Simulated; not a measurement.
# LuAu: equation of state

The task here is to estimate one member of a computed series from the others.

Computed with an electronic-structure code (DFT PBE, scalar-relativistic, unless a step's input says otherwise).

**The structure to begin with**

It takes space group Pm-3m (No. 221, cubic). The conventional cell has a = 3.495 Å, b = 3.495 Å, c = 3.495 Å, α = 90.00°, β = 90.00°, γ = 90.00°. Lu (site symmetry m-3m) has 8 Au at 3.03 Å as nearest neighbours. Around Au (site symmetry m-3m) lie 8 Lu at 3.03 Å.

As a file:

```cif
data_structure
_symmetry_space_group_name_H-M 'Pm-3m'
_symmetry_Int_Tables_number 221
_cell_length_a 3.4955
_cell_length_b 3.4955
_cell_length_c 3.4955
_cell_angle_alpha 90.000
_cell_angle_beta 90.000
_cell_angle_gamma 90.000
_cell_volume 42.71
loop_
_atom_site_label
_atom_site_type_symbol
_atom_site_symmetry_multiplicity
_atom_site_Wyckoff_symbol
_atom_site_fract_x
_atom_site_fract_y
_atom_site_fract_z
_atom_site_occupancy
Lu1 Lu 1 b 0.50000 0.50000 0.50000 1
Au1 Au 1 a 0.00000 0.00000 0.00000 1
```

The file gives the conventional cell by its symmetry; the runs use the cell typed in the input.

The cell is a deposited one (Crystallography Open Database entry 1510226); the temperature and pressure of the measurement aren't taken into account, and nothing was relaxed.

Atoms are numbered in the order of the input: Lu1, Au2.

The first run:

Contents of input.yaml:

```yaml
crystal:
  lattice:
    - [3.424750253, 0.0, 0.0]
    - [0.0, 3.424750253, 0.0]
    - [0.0, 0.0, 3.424750253]
  atoms:
    - { symbol: Lu, position: [0.5, 0.5, 0.5] }
    - { symbol: Au, position: [0.0, 0.0, 0.0] }
kpoints:
  mp_grid: { grid: [9, 9, 9] }
scf:
  occupations: { method: fermi_dirac, width: 0.03 }
hamiltonian:
  xc: pbe
  pseudopotentials: { kind: all_electron, lapw: { basis_error: 0.00025 } }
output:
  forces: true
  stress: true
  eigenvalues: true
```

Steps of the session up to this table: Volume × 0.9405, LAPW; Volume × 0.9405, PAW; Volume × 0.9405, crystal datasets; Volume × 0.97, LAPW; Volume × 0.97, PAW; Volume × 1.03, LAPW; Volume × 1.03, PAW; Volume × 1.06, LAPW; Volume × 1.06, PAW; Volume × 1.06, crystal datasets.

One of the session's tables, all rows but one given; the rest of the session is left out.

```
          method  volume (Å³/atom)  pressure (GPa)
            LAPW            20.084           11.35
            LAPW            20.714               ?
            LAPW            21.355            3.53
            LAPW            21.996            0.45
            LAPW            22.636           -2.17
             PAW            20.084           11.35
             PAW            20.714            7.14
             PAW            21.355            3.52
             PAW            21.996            0.45
             PAW            22.636           -2.17
crystal datasets            20.084           11.35
crystal datasets            21.355            3.53
crystal datasets            22.636           -2.17
```

**Question.** Estimate the row for LAPW, 20.714.

**Answer.** pressure (GPa): 7.15. In the column «pressure (GPa)» it lies between PAW, 20.714 (7.14) and LAPW, 20.084 (11.35).

Limits of these values: Warnings in the runs' records: gradients without spin orbit, crystal datasets made.

Timing: 13 timed runs behind this (inputs of 2 atoms) took 4.2 to 33 s of wall time each (median 12 s), on one thread (processor not recorded). The program was a development build.
